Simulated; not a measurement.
The system is NiO2.

```
Ni O
1.0
     1.40213    0.80952    6.97429
    -1.40213    0.80952    6.97429
     0.00000   -1.61904    6.97429
Ni O
1 2
Direct
  0.99700 0.99826 0.00358
  0.37630 0.38097 0.38009
  0.62806 0.60687 0.62618
```

The cell comes from a database or a generator and needn't be the stable form of this composition.

The cell isn't the ideal one: atoms moved at random, drawn with an rms of 0.02 Å.

```yaml
Program: an electronic-structure code
Task: relaxation of the atoms
Functional: r2SCAN
Potentials_or_basis: all-electron PAW datasets made for the crystal
k_mesh: 8 × 8 × 8
Occupations: fermi-dirac, width 0.01 eV
Spin: collinear spin, program default start, total moment locked
Fixed_moment: 0 μB
Hubbard_terms: Ni d U = 7 eV
```

At the start: volume 15.83 Å³/atom.

Question: Where does the relaxation end?

Answer: Over 4 steps the energy falls by 8.8 meV/atom; space group R-3m (No. 166, to 0.05 Å).

The path:
```
step  energy change (eV)  largest force (eV/Å)
   1              0.0000                0.7375
   2             -0.0198                0.3888
   3             -0.0264                0.0096
   4             -0.0264                0.0094
```

Final structure:
```
Ni O
1.0
     1.40213    0.80952    6.97429
    -1.40213    0.80952    6.97429
     0.00000   -1.61904    6.97429
Ni O
1 2
Direct
  0.00044 0.99537 0.00329
  0.37845 0.37341 0.38133
  0.62246 0.61731 0.62523
```

Caveat: the magnetic state may not be the lowest; the total moment is fixed, so each spin has its own Fermi level.

Timing: the r2SCAN+U relaxation behind this (3 atoms in its input) took 7.4 min on 4 threads of Intel Xeon Platinum 8375C (Ice Lake), with a peak memory of 3.2 GiB. The command was `dft run input.yaml --threads 4 --pin off --max-ram 10240MiB --backend cpu --events-out ev --progress --plain --runs-dir out`. The host was shared, and the program was a development build.
